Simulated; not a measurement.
TaC:

```xyz
2
Lattice="0.0000 2.2230 2.2230 2.2230 0.0000 2.2230 2.2230 2.2230 0.0000" Properties=species:S:1:pos:R:3 pbc="T T T"
Ta    0.0000    0.0000    0.0000
C     2.2230    2.2230    2.2230
```

Base run:

- Program: an electronic-structure code
- Functional: revPBE
- Potentials or basis: all-electron LAPW, scalar-relativistic
- Cutoff: 330 eV (chosen from the basis error)
- Basis error allowed: 0.001 eV/atom
- k mesh: 10 × 10 × 10
- Occupations: fermi-dirac, width 0.05 eV
- Spin: no spin polarisation

Its results: pressure 9.7 GPa.

The run is repeated on the same cell with these changes: functional from revPBE to LDA. What comes out?

Pressure -7.8 GPa.

LDA binds more tightly than revPBE, so the same cell stands under less pressure.

Two timed runs behind this (inputs of 2 atoms) needed 16 s of wall time each, on one thread of Arm Neoverse V1. The hosts were shared, so the times are rough. The program was a development build.
